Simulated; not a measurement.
# MgSe (P6_3mc): settings compared

Aim: see how the results for MgSe move with the level of theory and the settings. Levels: PBEsol, r2SCAN. Tasks: band structure, single point, equation of state.

Everything below comes from runs of the program. Logs are shortened: lines on timing, memory, paths and dates and some standing lists are left out, and cuts for length are marked.

## (1) The structure

Symmetry: P6_3mc, No. 186, hexagonal system. Conventional cell: a = 4.221 Å, b = 4.221 Å, c = 6.817 Å, α = 90.00°, β = 90.00°, γ = 120.00°. Se (site symmetry 3m) is surrounded by 4 Mg at 2.57 to 2.58 Å. Mg (site symmetry 3m) is surrounded by 4 Se at 2.57 to 2.58 Å.

The cell comes from a database or a generator and needn't be the stable form of this composition.

## (2) Band structure, PBEsol

Input file input.yaml:

```yaml
crystal:
  lattice:
    - [4.2214672133, 0.0, 0.0]
    - [-2.1107336067, 3.655897848, 0.0]
    - [0.0, 0.0, 6.81671783]
  atoms:
    - { symbol: Se, position: [0.3333333333, 0.6666666667, 0.37668776] }
    - { symbol: Se, position: [0.6666666667, 0.3333333333, 0.87668776] }
    - { symbol: Mg, position: [0.3333333333, 0.6666666667, 0.99831224] }
    - { symbol: Mg, position: [0.6666666667, 0.3333333333, 0.49831224] }
hamiltonian:
  xc: pbesol
  pseudopotentials: { kind: paw }
kpoints:
  mp_grid: { grid: [7, 7, 4] }
  band_path:
    path:
      - [[0.0, 0.0, 0.0], [0.5, 0.0, 0.0], [0.3333333333, 0.3333333333, 0.0], [0.0, 0.0, 0.0], [0.0, 0.0, 0.5], [0.5, 0.0, 0.5], [0.3333333333, 0.3333333333, 0.5], [0.0, 0.0, 0.5]]
      - [[0.5, 0.0, 0.5], [0.5, 0.0, 0.0]]
      - [[0.3333333333, 0.3333333333, 0.0], [0.3333333333, 0.3333333333, 0.5]]
    npoints: 14
scf:
  occupations: { method: fermi_dirac, width: 0.05 }
  n_extra_bands: 10
output:
  forces: true
  stress: true
  eigenvalues: true
  fatbands: false
```

Potentials or basis: built-in PAW.

The run is started by

```sh
$ dft run input.yaml --threads 2 --pin off --max-ram 5632MiB --backend cpu --events-out ev --progress --plain --runs-dir out
```

What it wrote:

```text
Warning: RAYON_NUM_THREADS=2 ignored (pool sized by the plan → 2); use --threads N
scf.n_extra_bands = 10 over 26 filled bands (N_el = 52.0): the run solves 36 bands
Engine: dft, x86_64-unknown-linux-gnu
Pseudopotentials: kind: paw
Pseudopotential: Se, paw, valence charge 16, recommended cutoff 420 eV (normal), Se.paw
Pseudopotential: Mg, paw, valence charge 10, recommended cutoff 420 eV (normal), Mg.paw
Functional definition: PBEsol
  exchange = pbesol_x
  correlation = pbesol_c
Crystal: 4 atoms, lattice volume = 105.204 Å³
Basis set: ecut = 420 eV, 2033 PW (Γ), exchange–correlation on 60×60×96 points (8 copies of the dense FFT grid, shifted against one another)
Bands: 36, of which v1, the nominal top of the filled ones, is band 26 counted from 1 (25 counted from 0)
Symmetry: 12 space group operations
Space group: P63mc (ITA 186), of the structure as read, at distance tolerance 4.7e-5 Å
k-points: 24 of 196 (time reversal used)
Non-local potential: Se, projectors of the file, l = 0: 2, l = 1: 2, l = 2: 3, l = 3: 1
Non-local potential: Mg, projectors of the file, l = 0: 3, l = 1: 2, l = 2: 1
PAW form: soft (Blöchl's): semilocal exchange-correlation on the pseudo side does not see the compensation charge
PAW frozen core: Se, regenerated for the run's functional, and the local potential with it (the file was generated under x = pbe(κ = 0.804, μ = 0.2195149727645171), c = pbe(β = 0.06672455060314922))
PAW frozen core: Mg, regenerated for the run's functional, and the local potential with it (the file was generated under x = pbe(κ = 0.804, μ = 0.2195149727645171), c = pbe(β = 0.06672455060314922))
PAW one-centre angular grid: Se, 590 points (default); XC on 64 Gauss nodes
PAW one-centre angular grid: Mg, 110 points (default); XC on 64 Gauss nodes
Initial density: superposition of atomic densities (neutral atoms: chi_scale 0, normalization atom), corrected by the library's trained network
Initial wavefunctions: pseudopotential atomic-orbital guess
Functional: x = pbesol(κ = 0.804, μ = 0.12345679012345678), c = pbesol(β = 0.046)
SCF iter   1: F=—  HF=-14677.393220 eV  |F-HF|=—  |Δ(HF+E_count)|=         —  Δρ=2.00e-3  dr2=6.35e-3  ethr=1.77e-3  ⟨swp⟩=6.7  Hψ=3821  notcnv=0  defer=13
preconditioner: auto → Resta (q_TF=auto, 2.426 Å⁻¹)  ε∞=2.7  [insulator: Δε(μ)=2.501 eV  Ē_g=11.236 eV  σ=0.050 eV  W_gap=1.00  n_scr=22 (ndim 8)  ℏωp=14.5 eV  f_vac=0.117  D(μ)=0.00/eV (n_scr^D=0)  ε∞_Penn≈2.7]
SCF iter   2: F=—  HF=-14677.390063 eV  |F-HF|=—  |Δ(HF+E_count)|=   3.16e-3  Δρ=1.11e-3  dr2=1.68e-3  ethr=1.22e-5  ⟨swp⟩=2.2  Hψ=1345  notcnv=0  defer=54
SCF iter   3: F=—  HF=-14677.389893 eV  |F-HF|=—  |Δ(HF+E_count)|=   1.70e-4  Δρ=3.08e-4  dr2=9.65e-5  ethr=3.23e-6  ⟨swp⟩=2.0  Hψ=1297  notcnv=0  defer=54
SCF iter   4: F=—  HF=-14677.389915 eV  |F-HF|=—  |Δ(HF+E_count)|=   2.22e-5  Δρ=9.40e-5  dr2=1.25e-5  ethr=1.86e-7  ⟨swp⟩=2.0  Hψ=1381  notcnv=0  defer=54
SCF iter   5: F=—  HF=-14677.389925 eV  |F-HF|=—  |Δ(HF+E_count)|=   9.57e-6  Δρ=2.27e-5  dr2=6.98e-7  ethr=2.41e-8  ⟨swp⟩=2.0  Hψ=931  notcnv=0  defer=54
SCF iter   6: F=-14677.389926 eV  HF=-14677.389926 eV  |F-HF|=8.35e-8  |Δ(HF+E_count)|=   1.32e-6  Δρ=5.81e-6  dr2=5.29e-8  ethr=1.92e-10  ⟨swp⟩=9.7  Hψ=4131  notcnv=0
SCF 1 converged in 6 iterations: F = -14677.389926 eV  dr2 = 5.29e-8
NSCF: frozen V_eff on 129 k-points
SCF converged after 6 iterations
Free energy (F): -14677.389926 eV
Harris-Foulkes:  -14677.389926 eV  (|F-HF|=8.35e-8)
Internal energy: -14677.389926 eV  (E = F + TS)
E sigma→0 (E₀):  -14677.389926 eV
Fermi energy:    5.420504 eV
--- Per-component energies (eV) ---
  E_band       = -1549.074533
  E_kinetic    = 391.294689
  E_local      = -8837.300051  (includes V_loc(G=0)·N_el)
  E_nonlocal   = -995.067414
  E_hartree    = 3890.090358
  E_xc         = -265.347080
  E_vxc        = -272.353194  (∫ρ·V_xc dr)
  E_paw        = -4297.066087  (= ΣΔE_a)
  E_vpaw       = 384.174565  (= ΣTr[D̂ρ^β])
  E_aug_tail   = -0.001177  (compensation charges beyond the density's cutoff)
  E_ewald      = -4566.127790
  E_core_change = 2.134625  (= ΣΔE_core)
  E_smearing   = -0.000000  (= −TS)
  E_closure    = 0.000000  (closes the sum)
  Σ components = -14677.389926   (vs F -14677.389926, Δ=0.00e0)
--- Forces (eV/Å), atoms counted from 1 ---
  atom   1  Se     0.00000000    -0.00000000     0.01248843
  atom   2  Se    -0.00000000     0.00000000     0.01248843
  atom   3  Mg     0.00000000    -0.00000000    -0.01247138
  atom   4  Mg    -0.00000000     0.00000000    -0.01247138
  max |Σ_I F_I| component: 3.41e-5 eV/Å
--- Stress (GPa, compression-positive) ---
       -0.228376       0.000000      -0.000000
        0.000000      -0.228376       0.000000
       -0.000000       0.000000      -0.303644
  P = ⅓ Tr σ = -0.2535 GPa (-2.535 kbar)
--- Band table (eV; the first three rows and the last of 24) ---
  k-point 0: bands = ["-69.9353", "-69.9352", "-41.5092", "-41.5092", "-41.5091", "-41.5091", "-41.5089", "-41.5086", "-41.5046", "-41.5046", "-41.5045", "-41.5045", "-36.8801", "-36.8783", "-36.8772", "-36.8772", "-36.8769", "-36.8769", "-7.5686", "-6.9840", "0.8424", "3.6270", "3.6270", "4.0679", "4.0679", "4.1284", "6.6453", "7.9619", "10.8728", "10.8728", "11.4350", "11.9056", "11.9056", "12.7474", "12.8140", "12.8140"]
  k-point 1: bands = ["-69.9353", "-69.9352", "-41.5092", "-41.5092", "-41.5091", "-41.5091", "-41.5089", "-41.5086", "-41.5045", "-41.5045", "-41.5045", "-41.5045", "-36.8798", "-36.8785", "-36.8771", "-36.8771", "-36.8769", "-36.8769", "-7.4923", "-7.0805", "1.1790", "3.3166", "3.6873", "3.6873", "3.9988", "3.9988", "7.4335", "8.0953", "10.8624", "10.8624", "11.0438", "11.5505", "11.5505", "12.0248", "13.4060", "13.4060"]
  k-point 2: bands = ["-69.9352", "-69.9352", "-41.5092", "-41.5092", "-41.5092", "-41.5092", "-41.5087", "-41.5087", "-41.5045", "-41.5045", "-41.5045", "-41.5045", "-36.8792", "-36.8792", "-36.8770", "-36.8770", "-36.8770", "-36.8770", "-7.2962", "-7.2962", "2.0901", "2.0901", "3.8387", "3.8387", "3.8387", "3.8387", "8.1977", "8.1977", "11.0062", "11.0062", "11.0626", "11.0626", "11.0626", "11.0626", "14.8445", "14.8445"]
  k-point 23: bands = ["-69.9352", "-69.9352", "-41.5090", "-41.5090", "-41.5089", "-41.5089", "-41.5087", "-41.5087", "-41.5045", "-41.5045", "-41.5045", "-41.5045", "-36.8793", "-36.8793", "-36.8780", "-36.8780", "-36.8777", "-36.8777", "-6.8815", "-6.8815", "1.2242", "1.2242", "2.2927", "2.2927", "3.5391", "3.5391", "8.9659", "8.9659", "10.1555", "10.1555", "11.6247", "11.6247", "12.4598", "12.4598", "14.5697", "14.5697"]
```

It took 17 s on 2 threads of Intel Xeon at 2.70GHz, shared host; peak memory 0.53 GiB.

What came out:

```yaml
Free_energy: -14677.3899 eV
Pressure: -0.3 GPa
Largest_force: 0.012 eV/Å
Band_gap_on_the_k_mesh: 2.52 eV, direct
Band_gap_along_the_path: 2.52 eV, direct
```

Forces in eV/Å, atoms in the order of the input:
```
Se   0.000  0.000  0.012
Se   0.000  0.000  0.012
Mg   0.000  0.000 -0.012
Mg   0.000  0.000 -0.012
```

Levels at the corners of the path, in eV from the valence-band top:
```
point  band 22  band 23  band 24  band 25  band 26  band 27  band 28  band 29  band 30  band 31
    Γ    -0.50    -0.50    -0.06    -0.06     0.00     2.52     3.83     6.74     6.74     7.31
    M    -2.54    -1.94    -1.22    -0.97    -0.43     4.08     4.57     5.06     6.80     7.76
    K    -2.41    -2.41    -1.39    -1.39    -1.37     4.25     6.69     6.79     6.79     7.27
    Γ    -0.50    -0.50    -0.06    -0.06     0.00     2.52     3.83     6.74     6.74     7.31
    A    -2.04    -0.29    -0.29    -0.29    -0.29     4.07     4.07     6.88     6.88     6.93
    L    -3.16    -0.86    -0.86    -0.85    -0.85     3.94     3.94     5.52     5.52     8.49
    H    -2.87    -1.99    -1.99    -0.56    -0.56     4.94     4.94     5.86     5.86     7.76
    A    -2.04    -0.29    -0.29    -0.29    -0.29     4.07     4.07     6.88     6.88     6.93
    L    -3.16    -0.86    -0.86    -0.85    -0.85     3.94     3.94     5.52     5.52     8.49
    M    -2.54    -1.94    -1.22    -0.97    -0.43     4.08     4.57     5.06     6.80     7.76
    K    -2.41    -2.41    -1.39    -1.39    -1.37     4.25     6.69     6.79     6.79     7.27
    H    -2.87    -1.99    -1.99    -0.56    -0.56     4.94     4.94     5.86     5.86     7.76
```

Caveat: the PAW data sets come from PBE, with cores solved anew for the run's functional, which leaves a small shift of forces and pressure.

(Part 1 of 2 ends here.)
